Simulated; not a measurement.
**InMo3Se3: properties at the relaxed cell**

One table from this session's results is given with a row withheld; the runs are named, their logs left out.

Method: DFT PBE+D3(BJ), scalar-relativistic, plane waves, PAW.

### The system as given

The structure is hexagonal, space group P6_3/m (No. 176). The conventional cell has a = 9.104 Å, b = 9.104 Å, c = 4.482 Å, α = 90.00°, β = 90.00°, γ = 120.00°. In (site symmetry -6) is surrounded by 9 Se at 3.46 to 3.48 Å and 3 Mo at 3.87 Å. Around Mo (site symmetry m) lie 4 Se at 2.61 to 2.70 Å and 6 Mo at 2.65 to 2.71 Å. Around Se (site symmetry m) lie 4 Mo at 2.61 to 2.70 Å and 3 In at 3.46 to 3.48 Å.

Structure file:

```cif
data_structure
_symmetry_space_group_name_H-M 'P6_3/m'
_symmetry_Int_Tables_number 176
_cell_length_a 9.1036
_cell_length_b 9.1036
_cell_length_c 4.4821
_cell_angle_alpha 90.000
_cell_angle_beta 90.000
_cell_angle_gamma 120.000
_cell_volume 321.70
loop_
_atom_site_label
_atom_site_type_symbol
_atom_site_symmetry_multiplicity
_atom_site_Wyckoff_symbol
_atom_site_fract_x
_atom_site_fract_y
_atom_site_fract_z
_atom_site_occupancy
In1 In 2 c 0.33333 0.66667 0.25000 1
Mo1 Mo 6 h 0.15219 0.97167 0.25000 1
Se1 Se 6 h 0.94131 0.64173 0.25000 1
```

It goes back to an entry of the Materials Project.

This cell was relaxed beforehand with the same method: volume 22.98 Å³/atom, gap on the mesh none (metal).

Set-up of the first run:

File input.yaml:

```yaml
crystal:
  lattice:
    - [9.1036265142, 0.0, 0.0]
    - [-4.5518132571, 7.8839718279, 0.0]
    - [0.0, 0.0, 4.4821435753]
  atoms:
    - { symbol: In, position: [0.3333333333, 0.6666666667, 0.25] }
    - { symbol: In, position: [0.6666666667, 0.3333333333, 0.75] }
    - { symbol: Mo, position: [0.1521910782, 0.971671246, 0.25] }
    - { symbol: Mo, position: [0.028328754, 0.1805198321, 0.25] }
    - { symbol: Mo, position: [0.8194801679, 0.8478089218, 0.25] }
    - { symbol: Mo, position: [0.8478089218, 0.028328754, 0.75] }
    - { symbol: Mo, position: [0.971671246, 0.8194801679, 0.75] }
    - { symbol: Mo, position: [0.1805198321, 0.1521910782, 0.75] }
    - { symbol: Se, position: [0.9413095017, 0.641728087, 0.25] }
    - { symbol: Se, position: [0.358271913, 0.2995814147, 0.25] }
    - { symbol: Se, position: [0.7004185853, 0.0586904983, 0.25] }
    - { symbol: Se, position: [0.0586904983, 0.358271913, 0.75] }
    - { symbol: Se, position: [0.641728087, 0.7004185853, 0.75] }
    - { symbol: Se, position: [0.2995814147, 0.9413095017, 0.75] }
basis:
  ecutwfc: 420
kpoints:
  mp_grid: { grid: [6, 6, 8] }
hamiltonian:
  xc: pbesol
scf:
  occupations: { method: gaussian, width: 0.1 }
output:
  forces: true
  stress: true
  eigenvalues: true
relax:
  adjacent_minimum: "off"
  f_tol: 0.005
  max_steps: 50
  cell: { stress_tol: 0.05 }
```

The run is started by

```sh
dft run input.yaml --threads 4 --pin off --max-ram 10240MiB --backend cpu --events-out ev --progress --plain --runs-dir out
```

Steps of the session up to this table: The cell under PBEsol; Relaxing with PBE; Relaxing with LDA.

One of the session's tables, all rows but one given; the rest of the session is left out.

It belongs to the step «Relaxed cells side by side». 

| functional | a (Å) | b (Å) | c (Å) | volume (Å³/atom) |
| --- | --- | --- | --- | --- |
| PBE+D3(BJ) | 9.104 | 9.104 | 4.482 | 22.98 |
| PBEsol | 8.768 | 8.768 | 4.478 | 21.30 |
| PBE | 9.115 | 9.115 | 4.516 | 23.21 |
| LDA | ? | ? | ? | ? |

Q: Estimate the row for LDA from the others.

**Answer.** a (Å): 8.622; b (Å): 8.622; c (Å): 4.456; volume (Å³/atom): 20.49. In the column «a (Å)» it is the lowest.

Limits of these values: Warnings in the runs' records: dispersion switch in reach, relaxed geometry near dispersion switch.

Wall time of the runs with 14 atoms in the input, where recorded: PBEsol cell relaxation, 4.9 min; PBE cell relaxation, 5.1 min; PBE+D3(BJ) cell relaxation, 5.6 min; LDA cell relaxation, 6.2 min. They ran on 4 threads of Intel Xeon Platinum 8259CL (Skylake/Cascade Lake). This isn't a like-for-like benchmark. The hosts were shared with other jobs. The program was a development build.
